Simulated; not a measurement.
TiSe2:

```xyz
3
Lattice="3.5360 0.0000 0.0000 -1.7680 3.0623 0.0000 0.0000 0.0000 6.0040" Properties=species:S:1:pos:R:3 pbc="T T T"
Se    1.7680    1.0208    4.4718
Se    0.0000    2.0415    1.5322
Ti    0.0000    0.0000    0.0000
```

```yaml
Program: an electronic-structure code
Task: relaxation of cell and atoms
Functional: BLYP
Potentials_or_basis: built-in PAW
Cutoff: "420 eV (not typed: the program's choice for these potentials)"
k_mesh: 9 × 9 × 5
Occupations: fermi-dirac, width 0.05 eV
Spin: no spin polarisation
```

At the start: volume 21.67 Å³/atom.

**Question.** Where does the relaxation end?

**Answer.** It ends after 25 steps and the volume is 35.13 Å³/atom (+62.1 %); space group P-3m1 (No. 164, to 0.05 Å).

Step by step:
| step | energy change (eV) | largest force (eV/Å) | volume (Å³) |
| --- | --- | --- | --- |
| 1 | 0.0000 | 0.1766 | 65.01 |
| 2 | -0.1261 | 0.1811 | 74.23 |
| 3 | -0.1506 | 0.0241 | 75.22 |
| 4 | -0.1661 | 0.0467 | 77.24 |
| 5 | -0.1678 | 0.0098 | 78.52 |
| 6 | -0.1679 | 0.0019 | 78.88 |
| 7 | -0.1794 | 0.0014 | 78.88 |
| 8 | -0.1866 | 0.0237 | 81.65 |
| 9 | -0.1916 | 0.0501 | 84.91 |
| 10 | -0.1929 | 0.0345 | 88.48 |
| 11 | -0.1932 | 0.0054 | 88.10 |
| 12 | -0.1974 | 0.0054 | 88.10 |
| 13 | -0.1992 | 0.0027 | 89.89 |
| 14 | -0.2013 | 0.0416 | 93.39 |
| 15 | -0.2021 | 0.0051 | 96.20 |
| 16 | -0.2018 | 0.0250 | 97.82 |
| 17 | -0.2021 | 0.0047 | 97.14 |
| 18 | -0.2050 | 0.0044 | 97.14 |
| 19 | -0.2057 | 0.0000 | 98.68 |
| 20 | -0.2066 | 0.0222 | 102.07 |
| 21 | -0.2066 | 0.0298 | 105.42 |
| 22 | -0.2067 | 0.0100 | 105.20 |
| 23 | -0.2067 | 0.0002 | 105.25 |
| 24 | -0.2067 | 0.0002 | 105.40 |
| 25 | -0.2085 | 0.0001 | 105.40 |

Final structure:
```yaml
crystal:
  lattice:
    - [3.63965, 0.00000, 0.00000]
    - [-1.81983, 3.15203, 0.00000]
    - [0.00000, 0.00000, 9.18732]
  atoms:
    - { symbol: Se, position: [0.66667, 0.33333, 0.83307] }
    - { symbol: Se, position: [0.33333, 0.66667, 0.16693] }
    - { symbol: Ti, position: [0.00000, 0.00000, 0.00000] }
```

Caveat: the volume moved by over 15 %; the plane-wave basis is chosen anew once the cell has moved, so the energies of steps on either side of that aren't comparable; this functional lacks dispersion, which binds the layers, so the pressure and a relaxed spacing across them are unreliable, and here the layers came unbound; the volume moved by +62 % from the deposited cell, more than functionals usually miss; the PAW data sets come from PBE, with cores solved anew for the run's functional, which leaves a small shift of forces and pressure.

Run time: the BLYP cell relaxation behind this (3 atoms in its input) took 2.2 min of wall time on 2 threads of Intel Xeon at 2.5 GHz (Skylake/Cascade Lake), with a peak memory of 0.5 GiB. The command was `dft run input.yaml --threads 2 --pin off --max-ram 5632MiB --backend cpu --events-out ev --progress --plain --runs-dir out`. The host was shared with other jobs. The program was a development build.
